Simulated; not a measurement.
TaW under changes of volume

One of the cells (16.837 Å³/atom); the others are scaled copies at fixed shape and fractional positions:

```
W Ta
1.0
     1.61413   -2.30703    0.00000
     1.61413    2.30703    0.00000
     0.00000    0.00000    4.52140
W Ta
1 1
Direct
  0.50000 0.50000 0.50000
  0.00000 0.00000 0.00000
```

The cell comes from a database or a generator and needn't be the stable form of this composition.

```yaml
Program: an electronic-structure code
Functional: LDA
Potentials_or_basis: all-electron LAPW, scalar-relativistic
Cutoff: 279 eV (chosen from the basis error)
Basis_error_allowed: 0.001 eV/atom
k_mesh: 10 × 10 × 6
Occupations: fermi-dirac, width 0.05 eV
Spin: no spin polarisation
```

```csv
volume (Å³/atom),energy over the lowest point (meV/atom),pressure (GPa)
15.827,5.88,5.8
16.163,0.00,-0.1
16.500,?,?
16.837,22.95,-10.4
17.174,49.63,-14.8
17.510,85.08,-18.8
17.847,128.41,-22.3
```

**Question.** What does the run at 16.500 Å³/atom give?

**Answer.** Energy over the lowest point 6.05 meV/atom; pressure -5.5 GPa.

Worked out: A Birch-Murnaghan fit of order 3 (a polynomial in V^(-2/3)) to the other rows has its minimum at 16.16 Å³/atom with B0 = V·E''(V) = 275 GPa and B' = 4.0 at fixed shape and positions, which overstates the stiffness. It gives 6.05 meV/atom at 16.500 Å³/atom, against the run's 6.05, and -dE/dV = -5.6 GPa, against -5.5.

Energies are extrapolated to zero smearing.

The runs don't all hold the same shells in valence.

Cost: 7 timed runs behind this (LDA single point; inputs of 2 atoms) took 46 to 59 s of wall time each (median 58 s), on one thread of Intel Xeon Platinum 8375C (Ice Lake). Launch command: `dft run input.yaml --threads 1 --pin off --max-ram 3072MiB --backend cpu --events-out ev --progress --plain --runs-dir out`. The hosts were shared, so the times are rough. The program was a development build.
